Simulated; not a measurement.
# Settings compared: YbMg2Sb2

Run with:

```bash
dft run input.yaml --threads 1 --pin off --max-ram 2560MiB --backend cpu --events-out ev --progress --plain --runs-dir out
```

input.yaml:

```yaml
crystal:
  lattice:
    - [4.639336, 0.0, 0.0]
    - [-2.319668, 4.017784, 0.0]
    - [0.0, 0.0, 7.522708]
  atoms:
    - { symbol: Sb, position: [0.6667, 0.3333, 0.24529] }
    - { symbol: Sb, position: [0.3333, 0.6667, 0.75471] }
    - { symbol: Yb, position: [0.0, 0.0, 0.0] }
    - { symbol: Mg, position: [0.6667, 0.3333, 0.6317] }
    - { symbol: Mg, position: [0.3333, 0.6667, 0.3683] }
  symmetry: { tolerance: 0.0003 }
kpoints:
  mp_grid: { grid: [5, 5, 3], shift: [0, 0, 0] }
magnetization:
  spin_polarized: false
scf:
  occupations: { method: fermi_dirac }
hamiltonian:
  pseudopotentials: { kind: paw }
  xc: pbe
basis:
  ecutwfc: 420
output:
  forces: true
  stress: true
  eigenvalues: true
```

Origin of the cell: a database entry, scaled a little.

The smearing width isn't typed, so it takes its default of 0.1 eV.

Output of this run (shortened):

```
SCF iter   1: F=—  HF=-30614.999972 eV  Δρ=2.84e-3  dr2=1.38e-2
SCF iter   2: F=—  HF=-30614.992486 eV  Δρ=1.27e-3  dr2=2.45e-3
SCF iter   3: F=—  HF=-30614.994537 eV  Δρ=4.58e-3  dr2=2.64e-2  recentre
SCF iter   4: F=—  HF=-30614.991978 eV  Δρ=1.43e-3  dr2=2.94e-3
SCF iter   5: F=—  HF=-30614.991772 eV  Δρ=5.99e-4  dr2=5.11e-4
SCF iter   6: F=—  HF=-30614.991755 eV  Δρ=4.38e-4  dr2=2.75e-4
SCF iter   7: F=—  HF=-30614.991728 eV  Δρ=9.19e-5  dr2=1.08e-5
SCF iter   8: F=—  HF=-30614.991734 eV  Δρ=5.24e-5  dr2=3.63e-6
SCF iter   9: F=—  HF=-30614.991734 eV  Δρ=1.91e-5  dr2=4.82e-7
SCF iter  10: F=-30614.991734 eV  HF=-30614.991734 eV  Δρ=3.87e-6  dr2=1.94e-8
SCF 1 converged in 10 iterations: F = -30614.991734 eV  dr2 = 1.94e-8
SCF converged after 10 iterations
Free energy (F): -30614.991734 eV
Harris-Foulkes:  -30614.991734 eV  (|F-HF|=3.71e-8)
Internal energy: -30614.908188 eV  (E = F + TS)
E sigma→0 (E₀):  -30614.949961 eV
Entropy (-TS):   -0.083546 eV (-16.709 meV/atom)
Fermi energy:    9.127272 eV
--- Per-component energies (eV) ---
  E_band       = -1059.864992
  E_kinetic    = 921.002887
  E_local      = -13364.199403  (includes V_loc(G=0)·N_el)
  E_nonlocal   = 1471.855035
  E_hartree    = 5660.583616
  E_xc         = -498.559106
  E_vxc        = -471.462508  (∫ρ·V_xc dr)
  E_paw        = -17095.327161  (= ΣΔE_a)
  E_vpaw       = -938.212867  (= ΣTr[D̂ρ^β])
  E_aug_tail   = -0.000006  (compensation charges beyond the density's cutoff)
  E_ewald      = -7710.264050
  E_smearing   = -0.083546  (= −TS)
  Σ components = -30614.991734   (vs F -30614.991734, Δ=0.00e0)
--- Forces (eV/Å), atoms counted from 1 ---
  atom   1  Sb     0.000000     0.000000    -0.202264
  atom   2  Sb    -0.000000    -0.000000     0.202264
  atom   3  Yb     0.000000     0.000000     0.000000
  atom   4  Mg     0.000000     0.000000     0.039446
  atom   5  Mg     0.000000    -0.000000    -0.039446
  max |Σ_I F_I| component: 1.16e-17 eV/Å
--- Stress (GPa, compression-positive) ---
        0.944306       0.000000       0.000000
        0.000000       0.944306      -0.000000
        0.000000      -0.000000      -0.074054
  P = ⅓ Tr σ = 0.6049 GPa (6.049 kbar)
```

The same input was run again with these changes:

1. `kpoints.mp_grid.grid` [5, 5, 3] → [4, 4, 2]; `accuracy` default → high; `scf.mixing.preconditioner` default → local_kerker
2. `basis.ecutwfc` 420 → "51.4 Ry"; `hamiltonian.xc` pbe → revpbe
3. `scf.algorithm` default → density_mixing; `kpoints.mp_grid.grid` [5, 5, 3] → [3, 3, 2]
4. `scf.mixing.preconditioner` default → kerker; `magnetization` { spin_polarized: false } → { spin_polarized: true } (starts: ferro); typed moments: Sb1 3, Sb2 1, Yb3 3, Mg4 2, Mg5 1

```
 run        end  SCF iterations  P (GPa)  max force component (eV/Å)  moment (μB)  ΔE(σ→0) (meV/atom)
base  converged              10     0.60                       0.202            –                   0
   1  converged              13     0.64                       0.197            –                8.57
   2  converged               9     1.77                       0.198            –                   –
   3  converged               9     0.84                       0.206            –               55.19
   4  converged              14     0.60                       0.202         0.00                0.00
```

Energies are compared only where functional, datasets, charge and starting cell are the same.

Not properties of the system: run 1 (too coarse or loose: `kpoints.mp_grid.grid` = [4, 4, 2]), run 3 (too coarse or loose: `kpoints.mp_grid.grid` = [3, 3, 2]).

Caveats of the base run: f shells without a U or exact exchange are poorly placed; no spin polarisation, so a magnetic state may lie lower; no spin-orbit coupling, though heavy elements are present; the k mesh is coarse if the cell is a metal.

Run 2: forces of this functional can be a tenth off on datasets made under PBE.
Run 4: a starting moment was lost; typed moments were cut to what the open shells hold.

Time of the base run: 2.8 s on 1 thread of Intel(R) Xeon(R) 6975P-C (Granite Rapids), with other jobs on the host, peak memory 0.45 GiB, from the program's own first density.
